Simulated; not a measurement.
Bands of TaNi3

```
CELL_PARAMETERS angstrom
-1.81350 1.81350 3.72750
1.81350 -1.81350 3.72750
1.81350 1.81350 -3.72750
ATOMIC_POSITIONS crystal
Ta 0.00000 0.00000 0.00000
Ni 0.75000 0.25000 0.50000
Ni 0.25000 0.75000 0.50000
Ni 0.50000 0.50000 0.00000
```

Atoms are numbered in the order listed.

The conventional cell has a = 3.627 Å, b = 3.627 Å, c = 7.455 Å, α = 90.00°, β = 90.00°, γ = 90.00°. Around Ta (atom 1) lie 12 Ni at 2.56 to 2.60 Å. Around Ni (atom 2) lie 8 Ni at 2.56 to 2.60 Å and 4 Ta at 2.60 Å. Ni (atom 4) has 4 Ta at 2.56 Å and 8 Ni at 2.60 Å as nearest neighbours.

The cell is COD entry 1522612, as deposited and not checked against the literature; nothing was relaxed.

Spin–orbit coupling is left out, though it moves levels of the heavy atoms by tenths of an eV or more.

The calculation used DFT, PBE, all-electron LAPW, scalar-relativistic.

Sampling and basis: a Γ-centred 13×13×13 k mesh, Fermi–Dirac smearing of 0.05 eV, basis error target 0.5 meV/atom, spin-polarised from start moments Ni2 1.5, Ni3 1.5, Ni4 1.5 μB (the moments died away, and the run ended non-magnetic).

Points in fractions of the reciprocal vectors of this cell: Γ (0, 0, 0), X (0, 0, 0.5), P (0.25, 0.25, 0.25), N (0, 0.5, 0), M (0.5, 0.5, -0.5), S (0.309, 0.691, -0.309), S0 (-0.309, 0.309, 0.309). The path joins them by straight lines in the order Γ–X–P–N–Γ–M–S–S0–Γ; legs that retrace an earlier one aren't tabulated. Energies are in eV from the Fermi level.

Task: List the levels at P between -8 and 6 eV.

Result: -5.11, -4.71 (×2), -4.27, -2.44 (×2), -2.34, -2.23, -2.12, -2.06, -1.91 (×2), -1.67, -1.57 (×2), -1.54, -0.93, 0.80 (×2), 1.10 (×2), 2.98, 3.71, 4.25.

Task: List the levels at S between -8 and 6 eV.

Result: -5.32, -4.99, -4.89, -3.85, -3.43, -3.25, -2.84, -2.83, -2.39, -2.32, -2.07, -1.51, -1.50, -1.41, -1.30, -0.96, -0.76, -0.49, 0.62, 2.22, 2.51, 2.65, 2.90.

Task: List the levels at M between -8 and 6 eV.

Result: -6.72, -5.85, -5.32, -4.38, -4.07 (×2), -3.33, -3.03, -1.97, -1.43 (×3), -0.91 (×2), -0.83, -0.75, -0.31, 1.67, 2.51, 2.61 (×2), 2.95 (×2), 3.55.

Task: What is the band gap?

Result: none: bands cross the Fermi level, a metal.

The run behind this (4 atoms in its input) took 14 min on one thread of Arm Neoverse V2, with a peak memory of 3 GiB. The command was `dft run input.yaml --threads 1 --pin off --max-ram 6144MiB --backend cpu --events-out ev --progress --plain --runs-dir out`. The host was shared with other jobs. The program was a development build.
